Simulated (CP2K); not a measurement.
# HfC (Fm-3m) in CP2K: a series of runs, part 3 of 3

CP2K 2026.2. Earlier steps stand in the parts before.

## 6. Relaxation of cell and atoms, PBE

File hfc_vcrelax.inp:

```
&GLOBAL
  PROJECT hfc_vcrelax
  RUN_TYPE CELL_OPT
  PRINT_LEVEL LOW
&END GLOBAL
&FORCE_EVAL
  METHOD QS
  STRESS_TENSOR ANALYTICAL
  &DFT
    BASIS_SET_FILE_NAME BASIS_MOLOPT_UZH
    POTENTIAL_FILE_NAME POTENTIAL_UZH
    &MGRID
      CUTOFF 450
      REL_CUTOFF 60
      NGRIDS 5
    &END MGRID
    &QS
      METHOD GPW
      EPS_DEFAULT 1.0E-9
      EXTRAPOLATION USE_PREV_P
    &END QS
    &KPOINTS
      SCHEME MONKHORST-PACK 8 8 8
      GAMMA_CENTERED T
    &END KPOINTS
    &SCF
      SCF_GUESS ATOMIC
      EPS_SCF 1.0E-6
      MAX_SCF 100
      ADDED_MOS 13
      CHOLESKY OFF
      EPS_EIGVAL 1.0E-7
      &DIAGONALIZATION ON
        ALGORITHM STANDARD
      &END DIAGONALIZATION
      &MIXING ON
        METHOD BROYDEN_MIXING
        ALPHA 0.4
        BETA 1.5
        NBUFFER 8
      &END MIXING
      &SMEAR ON
        METHOD FERMI_DIRAC
        ELECTRONIC_TEMPERATURE [K] 580.226
      &END SMEAR
    &END SCF
    &XC
      &XC_FUNCTIONAL PBE
      &END XC_FUNCTIONAL
    &END XC
    &PRINT
      &KPOINTS ON
      &END KPOINTS
      &MULLIKEN ON
        &EACH
          CELL_OPT 0
        &END EACH
        ADD_LAST NUMERIC
      &END MULLIKEN
      &MO ON
        ENERGIES T
        OCCUPATION_NUMBERS T
        &EACH
          QS_SCF 0
          CELL_OPT 0
        &END EACH
        ADD_LAST NUMERIC
      &END MO
      &LOWDIN ON
        &EACH
          CELL_OPT 0
        &END EACH
        ADD_LAST NUMERIC
      &END LOWDIN
      &HIRSHFELD ON
        SHAPE_FUNCTION DENSITY
        &EACH
          CELL_OPT 0
        &END EACH
        ADD_LAST NUMERIC
      &END HIRSHFELD
    &END PRINT
  &END DFT
  &SUBSYS
    &CELL
      ABC 3.2880465325 3.2880465326 3.2880465325
      ALPHA_BETA_GAMMA 59.9999999998 59.9999999990 59.9999999995
      PERIODIC XYZ
    &END CELL
    &COORD
      SCALED
      Hf  0.5000000000 0.5000000000 0.5000000000
      C   0.0000000000 0.0000000000 0.0000000000
    &END COORD
    &KIND Hf
      BASIS_SET DZVP-MOLOPT-PBE-GTH-q12
      POTENTIAL GTH-PBE-q12
    &END KIND
    &KIND C
      BASIS_SET DZVP-MOLOPT-PBE-GTH-q4
      POTENTIAL GTH-PBE-q4
    &END KIND
    &PRINT
      &ATOMIC_COORDINATES ON
      &END ATOMIC_COORDINATES
      &CELL ON
      &END CELL
    &END PRINT
  &END SUBSYS
  &PRINT
    &FORCES ON
    &END FORCES
    &STRESS_TENSOR ON
    &END STRESS_TENSOR
  &END PRINT
&END FORCE_EVAL
&MOTION
  &CELL_OPT
    OPTIMIZER BFGS
    MAX_ITER 40
    MAX_FORCE [eV*angstrom^-1] 0.03
    RMS_FORCE [eV*angstrom^-1] 0.03
    MAX_DR 1.0E-2
    RMS_DR 1.0E-2
    EXTERNAL_PRESSURE [bar] 0.0
    PRESSURE_TOLERANCE [bar] 300
    KEEP_SPACE_GROUP T
  &END CELL_OPT
  &PRINT
    &TRAJECTORY ON
    &END TRAJECTORY
    &CELL ON
    &END CELL
    &FORCES ON
    &END FORCES
    &STRESS ON
    &END STRESS
    &RESTART OFF
    &END RESTART
    &RESTART_HISTORY OFF
    &END RESTART_HISTORY
  &END PRINT
&END MOTION
```

Potentials or basis: POTENTIAL_UZH Hf GTH-PBE-q12, C GTH-PBE-q4; DZVP-MOLOPT-PBE-GTH basis.

Started as:

```bash
$ OMP_NUM_THREADS=1 cp2k.psmp -i hfc_vcrelax.inp -o hfc_vcrelax.out
```

hfc_vcrelax.out:

```text

 CP2K| version string:                                       CP2K version 2026.2
 CP2K| Input file name                                           hfc_vcrelax.inp

 GLOBAL| Force Environment number                                              1
 GLOBAL| Basis set file name                                    BASIS_MOLOPT_UZH
 GLOBAL| Potential file name                                       POTENTIAL_UZH
 GLOBAL| MM Potential file name                                     MM_POTENTIAL
 GLOBAL| Coordinate file name                                      __STD_INPUT__
 GLOBAL| Method name                                                        CP2K
 GLOBAL| Project name                                                hfc_vcrelax
 GLOBAL| Run type                                                       CELL_OPT
 GLOBAL| FFT library                                                       FFTW3
 GLOBAL| Diagonalization library                                       ScaLAPACK
[... 7 lines left out ...]
 GLOBAL| CPU model name                                                  UNKNOWN

 CELL| Volume [angstrom^3]:                                            25.136156
 CELL| Vector a [angstrom]:       3.288     0.000     0.000   |a| =     3.288047
[... 1105 lines left out ...]
                     Mulliken Population Analysis

 #  Atom  Element  Kind  Atomic population                           Net charge
       1     Hf       1         11.544518                              0.455482
       2     C        2          4.455482                             -0.455482
 # Total charge                             16.000000                  0.000000

 !-----------------------------------------------------------------------------!

 !-----------------------------------------------------------------------------!
                           Hirshfeld Charges

  #Atom  Element  Kind  Ref Charge     Population                    Net charge
      1       Hf     1      12.000         11.672                         0.328
      2       C      2       4.000          4.327                        -0.327

  Total Charge                                                            0.000
 !-----------------------------------------------------------------------------!

 LOWDIN POPULATION ANALYSIS

 #  Atom  Element  Kind  Atomic population                           Net charge
       1     Hf       1         11.929107                              0.070893
       2     C        2          4.070893                             -0.070893
 # Total charge                             16.000000                  0.000000

 ENERGY| Total FORCE_EVAL ( QS ) energy [hartree]            -55.057205997019821
```

What came out:

```yaml
Free_energy: -1498.1828 eV
Relaxed_volume: 12.48 Å³/atom
Relaxed_cell: a = 3.282 Å, b = 3.282 Å, c = 3.282 Å, α = 59.92°, β = 59.94°, γ = 59.94°
Space_group_after_relaxing_to_0.05_Å: Fm-3m (No. 225)
Energy_gained_by_relaxing: 0.4 meV/atom
Ionic_steps: 5
Pressure_after_relaxing: 0.0 GPa
Band_gap_on_the_k_mesh: none (metal or under the smearing width)
Mulliken_charges: Hf +0.46; C -0.46 e
Hirshfeld_charges: Hf +0.33; C -0.33 e
```

Step by step:
```tsv
step	energy change (eV)	largest force (eV/Å)	volume (Å³)
1	0.0000	0.0000	25.14
2	-0.0002	0.0037	25.11
3	-0.0009	0.0022	24.96
4	-0.0009	0.0001	24.96
5	-0.0009	0.0001	24.96
```

Final structure:
```yaml
crystal:
  lattice:
    - [3.28205, 0.00000, 0.00000]
    - [1.64402, 2.84060, 0.00000]
    - [1.64402, 0.94918, 2.67733]
  atoms:
    - { symbol: Hf, position: [0.50000, 0.50000, 0.50000] }
    - { symbol: C, position: [0.00000, 0.00000, 0.00000] }
```

Caveat: Mulliken charges move with the basis; the basis of atomic orbitals isn't converged, which shifts pressures, moduli and gaps; the run breaks the cell's symmetry a little.

## 7. Overview

```csv
task,level,potentials or basis,cell,k mesh,k points reduced by the point group,cutoff radius of the dispersion sum (A),cutoff of the non-local correlation (Ry),EXTRAPOLATION,optimiser,gap on the mesh (eV),pressure (GPa)
single point,PBEsol+D3(BJ),"POTENTIAL_UZH Hf GTH-PBE-q12, C GTH-PBE-q4; TZVP-MOLOPT-PBE-GTH basis",as given,10 × 10 × 10,yes,20,-,-,-,none,-11.2
single point,PBEsol+D4,"POTENTIAL_UZH Hf GTH-PBE-q12, C GTH-PBE-q4; TZVP-MOLOPT-PBE-GTH basis",as given,10 × 10 × 10,yes,20,-,-,-,none,-8.4
single point,PBEsol+rVV10,"POTENTIAL_UZH Hf GTH-PBE-q12, C GTH-PBE-q4; TZVP-MOLOPT-PBE-GTH basis",as given,10 × 10 × 10,yes,-,300,-,-,none,-6.9
single point,PBEsol+D3(BJ)+ATM,"POTENTIAL_UZH Hf GTH-PBE-q12, C GTH-PBE-q4; TZVP-MOLOPT-PBE-GTH basis",as given,10 × 10 × 10,yes,20,-,-,-,none,-10.7
relaxation of cell and atoms,PBE,"POTENTIAL_UZH Hf GTH-PBE-q12, C GTH-PBE-q4; DZVP-MOLOPT-PBE-GTH basis",relaxed,8 × 8 × 8,-,-,-,USE_PREV_P,BFGS,none,0.0
```

Alike in all rows: no spin polarisation; smearing fermi-dirac 0.05 eV.

Caveats: the basis of atomic orbitals isn't converged, which shifts pressures, moduli and gaps; the potentials were made for another functional, which shifts forces and pressure (some runs); pairwise dispersion overbinds metals, which lowers pressure and volume (some runs); the run breaks the cell's symmetry a little (some runs).

Absolute energies hang on the potentials; compare differences alone.
